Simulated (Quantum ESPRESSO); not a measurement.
# CuI under changes of volume

One of the cells (28.515 Å³/atom); the others are scaled copies at fixed shape and fractional positions:

```
I Cu
1.0
     4.31000    0.00000    0.00000
    -2.15500    3.73257    0.00000
     0.00000    0.00000    7.09000
I Cu
2 2
Direct
  0.66667 0.33333 0.88500
  0.33333 0.66667 0.38500
  0.66667 0.33333 0.50000
  0.33333 0.66667 0.00000
```

Measurements of this composition are mostly on another form, of space group No. 216.

| Item | Value |
| --- | --- |
| Program | Quantum ESPRESSO 7.5 |
| Functional | PBEsol |
| Potentials or basis | GBRV 1.5 PBEsol |
| Cutoff | 762 eV |
| Density cutoff | 6095 eV |
| k mesh | 7 × 7 × 4 |
| Occupations | fermi-dirac, width 0.05 eV |
| Spin | no spin polarisation |

```tsv
volume (Å³/atom)	energy over the lowest point (meV/atom)	pressure (GPa)	gap on the mesh (eV)
26.804	0.00	-1.0	1.15
27.374	4.62	-1.8	1.09
27.945	?	?	?
28.515	22.29	-3.3	0.98
29.085	34.64	-3.9	0.93
29.655	48.94	-4.4	0.89
30.226	64.92	-4.8	0.85
```

Problem. What does the run at 27.945 Å³/atom give?

Solution. Energy over the lowest point 12.15 meV/atom; pressure -2.6 GPa; gap on the mesh 1.03 eV.

Worked out: A Birch-Murnaghan fit of order 3 (a polynomial in V^(-2/3)) to the other rows has its minimum at 26.32 Å³/atom, just outside them, with B0 = V·E''(V) = 49 GPa and B' = 5.3 at fixed shape and positions, which overstates the stiffness. It gives 12.18 meV/atom at 27.945 Å³/atom, against the run's 12.15, and -dE/dV = -2.5 GPa, against -2.6. A straight line through the other rows of the gap, of slope -2.52 eV per unit of ln V (its deformation potential), gives 1.04 eV, against the run's 1.03.

Energies are extrapolated to zero smearing.

Caveats: spin-orbit coupling is left out, which moves the levels of the heavy elements.

Run times: 7 timed runs behind this (PBEsol single point; inputs of 4 atoms) took 83 s to 1.7 min of wall time each (median 84 s), on 2 MPI ranks of Arm Neoverse V1. Launch command: `OMP_NUM_THREADS=1 mpirun -n 2 pw.x -nk 2 -in pw.in > pw.out`. The hosts were shared with other jobs.
